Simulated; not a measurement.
Something may be wrong with this calculation of YSe.

File input.yaml:

```yaml
crystal:
  lattice:
    - [0.0, 2.8515, 2.8515]
    - [2.8515, 0.0, 2.8515]
    - [2.8515, 2.8515, 0.0]
  atoms:
    - { symbol: "Y", position: [0.5, 0.5, 0.5] }
    - { symbol: Se, position: [0.0, 0.0, 0.0] }
hamiltonian:
  xc: rpbe
  pseudopotentials: { kind: paw }
  dispersion: d3bjatm
kpoints:
  mp_grid: { grid: [8, 8, 8] }
scf:
  occupations: { method: fixed }
  max_iter: 75
output:
  forces: true
  stress: true
  eigenvalues: true
```

Potentials or basis: built-in PAW.

Run with:

```console
$ dft run input.yaml --threads 1 --pin off --max-ram 2560MiB --backend cpu --events-out ev --progress --plain --runs-dir out
```

Output:

```text
Error: inconsistent input (scf.occupations.method, magnetization): a σ = 0 step fill (method: fixed, or a smearing width below the step floor) cannot realise an odd electron count (27) without a locked total moment — the per-k integer fill puts the same N_el/2 bands in each spin channel; set magnetization.spin_polarized: true with magnetization.spin_locking.lock_magnetization: hard and an odd magnetization.initial_magnetization (the unpaired electron then fills one channel), or use a smearing method with a finite width, such as fermi_dirac
```

Problem. What happened, and what is wrong with the input?

Solution. The input was rejected before any iteration. The input holds a flaw that was put in on purpose: fixed occupations whatever the gap (scf.occupations = method fixed).

Run time: the run behind this (2 atoms in its input) lasted 0.17 s of wall time on one thread of Arm Neoverse V1, with a peak memory of 0.081 GiB. The host was shared, and the program was a development build.
